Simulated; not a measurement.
Gradients around a point defect in SnO2 with Cl replacing O

Defect: Cl replacing O, cell charge +1, 36 atoms; a supercell of SnO2 (rutile type, P4_2/mnm) built from a refined structure from the COD, with the ions relaxed around the defect (PBE).

Space group Pmm2 (No. 25); a = 6.7005, b = 9.5595, c = 6.7005 Å.

```
site  Wyckoff  site symmetry       x       y       z
 Sn1       1a            mm2  0.0000  0.0000  0.9523
 Sn2       2g            m..  0.0000  0.3346  0.0096
 Sn4       1c            mm2  0.5000  0.0000  0.5001
 Sn5       2h            m..  0.5000  0.3343  0.5019
 Sn7       2g            m..  0.0000  0.1863  0.5301
 Sn8       1b            mm2  0.0000  0.5000  0.4916
Sn10       2h            m..  0.5000  0.1674  0.9967
Sn11       1d            mm2  0.5000  0.5000  0.0066
  Cl       1a            mm2  0.0000  0.0000  0.2907
 O14       2g            m..  0.0000  0.3299  0.3112
 O16       1c            mm2  0.5000  0.0000  0.8045
 O17       2h            m..  0.5000  0.3368  0.8068
 O19       4i              1  0.3032  0.1680  0.5065
 O20       2f            .m.  0.3045  0.5000  0.4944
 O22       4i              1  0.8072  0.1670  0.9794
 O23       2f            .m.  0.8052  0.5000  0.0204
 O25       1a            mm2  0.0000  0.0000  0.6672
 O26       2g            m..  0.0000  0.3492  0.7071
 O28       1c            mm2  0.5000  0.0000  0.1946
 O29       2h            m..  0.5000  0.3291  0.1962
```

One atom of each set is listed; the run and its k-mesh use a cell of 36 atoms with edges of 6.70, 6.70, 9.56 Å.

Computed with an electronic-structure code: DFT, PBE, plane waves and PAW (field gradients read without the response of the frozen cores, which leaves them typically 4 to 6 % off), scalar-relativistic, 420 eV cutoff, Γ-centred 4×4×3 k-points, Fermi–Dirac smearing 0.01 eV, cell charge +1.

C_Q = eQV_zz/h, which is 24.18 MHz for Q = 1 b and V_zz = 10²¹ V/m²; η = (V_xx − V_yy)/V_zz.

Moments used: Q(35Cl) = -81.12 mb; Q(17O) = -25.58 mb. A dash for C_Q marks nuclei without such a moment.

**Question.** List the sites by distance from the defect with their parameters.

**Answer.** The run is not spin-polarised.

| site | atoms alike | distance (Å) | to the next image (Å) | V_zz (10²¹ V/m²) | η | C_Q (MHz) |
| --- | --- | --- | --- | --- | --- | --- |
| Cl | 1 | 0.00 | 6.70 | -13.97 | 0.30 | 27.4 |
| Sn1 | 1 | 2.27 | 4.43 | 8.58 | 0.66 | – |
| Sn7 | 2 | 2.40 | 5.40 | 5.90 | 0.92 | – |
| O25 | 1 | 2.52 | 4.18 | -10.83 | 0.37 | 6.70 |
| O22 | 4 | 2.93 | 5.05 | -10.36 | 0.07 | 6.41 |
| O19 | 4 | 2.97 | 5.14 | -11.13 | 0.30 | 6.88 |
| O14 | 2 | 3.16 | 6.41 | -10.95 | 0.30 | 6.77 |
| O28 | 1 | 3.41 | 3.41 | -10.98 | 0.24 | 6.79 |
| Sn4 | 1 | 3.63 | 3.63 | 6.04 | 0.21 | – |
| Sn2 | 2 | 3.71 | 5.78 | 5.27 | 0.93 | – |
| Sn10 | 2 | 4.20 | 4.20 | -5.25 | 0.65 | – |
| O26 | 2 | 4.35 | 5.14 | -10.83 | 0.20 | 6.70 |
| O17 | 2 | 5.67 | 5.67 | -10.93 | 0.18 | 6.76 |
| Sn11 | 1 | 6.14 | 6.14 | 5.25 | 0.65 | – |

The nearest sites are listed, then the nearest (where missing) and the farthest of each element: 14 of 20 sites, with |V_zz| up to 11.11 on the others.

In the pure host the sites of O and Sn aren't cubic and carry a gradient already, which isn't given here, so their values aren't the defect's effect alone.

The impurity has 3 Sn at 2.27–2.40 Å.

The defect repeats with the cell of 36 atoms, so it feels its images. O28, Sn4, Sn10, O17 and Sn11 lie about as near to a second image as to the first, so V_zz and η there (zeros too) aren't those beside a lone defect. The relaxation keeps the site symmetry mm2 of the start, so the impurity can move only along its axis; a start off the site could end lower. A uniform background compensates the cell's charge. Without spin–orbit coupling (the program notes it for Sn) the gradients can shift by some per cent, and by up to a factor of two, as the program warns. The cell keeps the host's lattice, and with the defect in it the PBE pressure is 17 GPa (in a charged cell this depends on the convention for the mean potential). Where η is near 1 the sign of V_zz means little.

The run behind this (36 atoms in its input) took 3.5 min of wall time on 4 threads of Intel Xeon Platinum 8259CL (Skylake/Cascade Lake), with a peak memory of 2.9 GiB. The command was `dft run input.yaml --threads 4 --pin off --max-ram 8192MiB --backend cpu --events-out ev --progress --plain --runs-dir out`. The machine was shared, so the time is rough. The program was a development build.
